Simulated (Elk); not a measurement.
# Ge: the change of interstitial charge with volume per atom

All results are calculated (Elk 11.2.3 patched). All-electron APW+lo DFT of a crystal at fixed atoms; charges and moments inside the muffin-tin spheres and between them, moments signed along the start.

Cell of the first row (space group Fd-3m, No. 227):
```
cell vectors (Å)
   0.0000     2.7710     2.7710
   2.7710     0.0000     2.7710
   2.7710     2.7710     0.0000
atoms (fractions of the cell vectors)
Ge  0.50000  0.50000  0.50000
Ge  0.75000  0.75000  0.75000
```

Settings of every row: method all-electron APW+lo; functional PBE; relativity scalar; k mesh 10x10x10; filling fermi-dirac; smearing width 0.0544 eV; radius times cutoff 8; density cutoff 16 1/bohr; wave l max 10; potential l max 7; inner l max 3; radial mesh scale 2; empty states per atom 8; radial step 4; loop limit 120; point nuclei yes; added local orbitals none.

Atom:
```
element  start moment (sign of the seed field)  sphere radius (Å)
     Ge                                      0             1.1271
     Ge                                      0             1.1271
```

Limits of some rows: small gap, it may come from the mesh (row 1, 2, 3, 4, 5, 6).

```
row  volume per atom (Å³)  interstitial charge (electrons)
  1                21.278                           4.0693
  2                 21.73                           4.1065
  3                21.957                           4.1242
  4                22.183                           4.1414
  5                22.409                           4.1580
  6                22.636                                ?
  7                22.862                           4.1896
  8                23.088                           4.2048
  9                23.315                           4.2196
 10                23.541                           4.2339
 11                23.994                           4.2614
```

Question: what interstitial charge should row 6 give?

Worked fit of interstitial charge. Take t = volume per atom − 23, in Å³. The shown rows have t = -1.722, -1.27, -1.043, -0.817, -0.591, -0.138, 0.088, 0.315, 0.541, 0.994. Least squares give interstitial charge = 4.19913 + 0.067066 × t − 0.004736 × t² electrons; a straight line predicts inner rows, each left out in turn, worse (root mean square 0.0022 against 0.00023 electrons). The rows lie off it by -0.0003, 0.0002, 0.0002, 0.0002, 0.0002, -0.0002, -0.0002, -0.0002, -0.0001, 0.0003, a smooth pattern that one more power would take up: the form is only approximate. The withheld row has t = -0.364, so the fit gives 4.19913 + 0.067066 × (-0.364) − 0.004736 × (-0.364)² = 4.1741 electrons.

The calculation gave 4.1741 electrons. The fit meets it to the printed digit.

Timing: 11 timed runs behind this (inputs of 2 atoms) took 53 to 61 s of wall time each (median 57 s), on one thread of Arm Neoverse N1 or Arm Neoverse V1 (where recorded). Launch command of the longest: `OMP_NUM_THREADS=1 elk`. Some hosts were shared, so the times are rough.
